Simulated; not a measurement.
**Field gradients of MgH₂Se₂O₈ from run to run**

Cell of run 1: a computed structure from the Materials Project (it need not be an observed phase).

```cif
data_MgH2Se2O8
_symmetry_space_group_name_H-M 'P2_1/c'
_symmetry_Int_Tables_number 14
_cell_length_a 5.2122
_cell_length_b 8.6906
_cell_length_c 8.5727
_cell_angle_alpha 90.000
_cell_angle_beta 118.470
_cell_angle_gamma 90.000
loop_
_atom_site_label
_atom_site_type_symbol
_atom_site_symmetry_multiplicity
_atom_site_Wyckoff_symbol
_atom_site_fract_x
_atom_site_fract_y
_atom_site_fract_z
Mg Mg 2 a 0.0000 0.0000 0.0000
H H 4 e 0.5582 0.9868 0.3474
Se Se 4 e 0.3356 0.8182 0.7850
O11 O 4 e 0.6871 0.0814 0.3981
O13 O 4 e 0.3419 0.3511 0.5419
O17 O 4 e 0.9417 0.3682 0.6849
O21 O 4 e 0.6948 0.1352 0.7797
```

One atom of each set is listed.

Relaxed positions (PBE, cell held):

Mg (0.0000, 0.0000, 0.0000)
H (0.5612, 0.9862, 0.3462)
Se (0.3346, 0.8186, 0.7851)
O11 (0.6899, 0.0802, 0.3971)
O13 (0.3436, 0.3514, 0.5432)
O17 (0.9405, 0.3680, 0.6837)
O21 (0.6960, 0.1366, 0.7800)

All runs are DFT with the program (plane waves and PAW, scalar-relativistic unless spin–orbit coupling is named, Γ-centred meshes, Fermi–Dirac smearing where given) in this cell.

Run 1: PBE, atoms as given; 420 eV, 5×3×3 k-points, smearing 0.02 eV.
Run 2: PBE, atoms relaxed; 420 eV, 5×3×3 k-points, smearing 0.02 eV.
Run 3: r2SCAN, at the relaxed atoms; 500 eV, 5×3×3 k-points, smearing 0.02 eV.

**Question.** What does each run give, and what moves the gradients most?

**Answer.** 

```csv
run,Se V_zz (η),O11 V_zz (η),O21 V_zz (η)
1,6.11 (0.43),-15.76 (0.98),18.19 (0.27)
2,6.29 (0.41),-15.69 (0.97),18.01 (0.26)
3,7.02 (0.39),-16.21 (0.98),18.58 (0.24)
```

V_zz in 10²¹ V/m²; 3 of the 7 sets of like atoms are followed. Against run 1, the gradient tensors on these sites move by at most 0.42 in run 2 (O11), 0.97 in run 3 (Se). Taken one at a time, the functional (r2SCAN with its higher cutoff) moves the tensors on these sites by up to 0.78 (largest principal value of the change, on Se), the positions of the atoms (as given or relaxed) by 0.42 (O11).

In runs 1, 3 the atoms aren't at the calculated equilibrium (largest force 0.29, 0.70 eV/Å).

Timing: 3 timed runs behind this (inputs of 26 atoms) took 57 s to 2.5 min of wall time each, on one thread of Arm Neoverse V2. Launch command: `dft run input.yaml --threads 1 --pin off --max-ram 3072MiB --backend cpu --events-out ev --progress --plain --runs-dir out`. The hosts were shared with other jobs. The program was a development build.
